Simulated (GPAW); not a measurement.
Write an ASE script for GPAW 26.7.0 that does the following.

```
Task                           : atomic charges
Functional                     : LDA
Potentials or basis            : the program's PAW data sets (release 1.2.1) made for this functional
Cutoff                         : 800 eV
Basis                          : pw
k mesh                         : 10 × 10 × 10
Occupations                    : fermi-dirac, width 0.05 eV
Spin                           : no spin polarisation
Maxiter                        : 150
older calculator (legacy_gpaw) : yes
```

ZnO:

```xyz
2
Lattice="-0.0780 2.1601 2.1803 2.1598 -0.1104 2.2127 2.1237 2.1564 -0.0743" Properties=species:S:1:pos:R:3 pbc="T T T"
Zn    2.0369    4.2341    2.1113
O     2.1116    2.1854    2.1540
```

The cell comes from a database or a generator and needn't be the stable form of this composition.

The cell isn't the ideal one: all atoms moved at random, sigma 0.1 Å a component, cell strained at random, sigma 0.03.

One way to write it, as run:

run.py

```python
import numpy as np
from ase import Atoms
from ase.dft.bandgap import bandgap
from ase.io import write
from ase.units import Bohr, GPa
from gpaw import GPAW, PW
from gpaw.analyse.hirshfeld import HirshfeldPartitioning

atoms = Atoms(['Zn', 'O'],
              cell=[[-0.07795548, 2.16005765, 2.18026401],
                    [2.15977579, -0.11036169, 2.21267022],
                    [2.12370867, 2.15639673, -0.07429456]],
              scaled_positions=[[0.98458774, 0.01685894, 0.9781076],
                                [0.51541226, 0.48314106, 0.5218924]],
              pbc=True)

calc = GPAW(mode=PW(800),
            xc='LDA',
            kpts={'size': (10, 10, 10), 'gamma': True},
            occupations={'name': 'fermi-dirac', 'width': 0.05},
            nbands=18,
            convergence={'density': 1e-05, 'energy': 1e-05},
            maxiter=150,
            legacy_gpaw=True,
            txt='gpaw.txt')
atoms.calc = calc
energy = atoms.get_potential_energy()
forces = atoms.get_forces()
stress = atoms.get_stress()
calc.write('gs.gpw')
write('result.traj', atoms)
print(f'Energy: {energy:.6f} eV')
print('Forces (eV/A):')
print(forces.round(4))
print('Stress (GPa):', (stress / GPa).round(3))
print('Fermi level:', round(calc.get_fermi_level(), 4), 'eV')
print(f'Gap: {bandgap(calc)[0]:.4f} eV, direct: {bandgap(calc, direct=True)[0]:.4f} eV')

hirshfeld = HirshfeldPartitioning(calc)
print('Hirshfeld charges:', *np.round(hirshfeld.get_charges(), 4))
print('Hirshfeld volume ratios:', *np.round(hirshfeld.get_effective_volume_ratios(), 4))

# fields on the real-space grid
write('density.cube', atoms, data=calc.get_pseudo_density() * Bohr**3)
write('potential.cube', atoms, data=calc.get_electrostatic_potential())
```

Potentials or basis: the program's PAW data sets (release 1.2.1) made for this functional, pw.

Command:

```console
$ OMP_NUM_THREADS=1 python run.py
```

It gave:

* Pressure: -20.6 GPa
* Largest force: 0.084 eV/Å
* Band gap on the k mesh: 0.38 eV, indirect (least direct gap 1.11 eV)
* Hirshfeld charges: Zn +0.32; O -0.32 e

Caveat: so large a pressure means that the cell lies far from this level's equilibrium, or that cutoff or potentials fall short.

Run time: 3.1 min on 1 thread of Intel(R) Xeon(R) Platinum 8488C (Sapphire Rapids), with other jobs on the host, peak memory 0.54 GiB.
